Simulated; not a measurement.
NbRu3 under changes of volume

One of the cells (14.661 Å³/atom); the others are scaled copies at fixed shape and fractional positions:

```
Ru Nb
1.0
     3.88511    0.00000    0.00000
     0.00000    3.88511    0.00000
     0.00000    0.00000    3.88511
Ru Nb
3 1
Direct
  0.50000 0.00000 0.50000
  0.50000 0.50000 0.00000
  0.00000 0.50000 0.50000
  0.00000 0.00000 0.00000
```

The cell comes from a database or a generator and needn't be the stable form of this composition.

| Property | Result |
| --- | --- |
| Program | unnamed code |
| Functional | LDA |
| Potentials or basis | all-electron LAPW, scalar-relativistic |
| Cutoff | 241 eV (chosen from the basis error) |
| Basis error allowed | 0.002 eV/atom |
| k mesh | 7 × 7 × 7 |
| Occupations | fermi-dirac, width 0.05 eV |
| Spin | no spin polarisation |

| volume (Å³/atom) | energy over the lowest point (meV/atom) | pressure (GPa) |
| --- | --- | --- |
| 13.781 | ? | ? |
| 14.074 | 0.00 | -1.2 |
| 14.367 | 7.84 | -7.2 |
| 14.661 | 26.08 | -12.6 |
| 14.954 | 53.60 | -17.3 |
| 15.247 | 89.38 | -21.6 |
| 15.540 | 132.50 | -25.4 |

Q: What does the run at 13.781 Å³/atom give?

A: Energy over the lowest point 3.82 meV/atom; pressure 5.5 GPa.

Worked out: A Birch-Murnaghan fit of order 3 (a polynomial in V^(-2/3)) to the other rows has its minimum at 14.02 Å³/atom, just outside them, with B0 = V·E''(V) = 311 GPa and B' = 4.5. It gives 3.84 meV/atom at 13.781 Å³/atom, against the run's 3.82, and -dE/dV = 5.5 GPa, against 5.5.

Energies are extrapolated to zero smearing.

Timing: 7 timed runs behind this (LDA single point; inputs of 4 atoms) needed 13 s of wall time each, on 2 threads of Arm Neoverse V1. Launch command: `dft run input.yaml --threads 2 --pin off --max-ram 8192MiB --backend cpu --events-out ev --progress --plain --runs-dir out`. The hosts were shared with other jobs. The program was a development build.
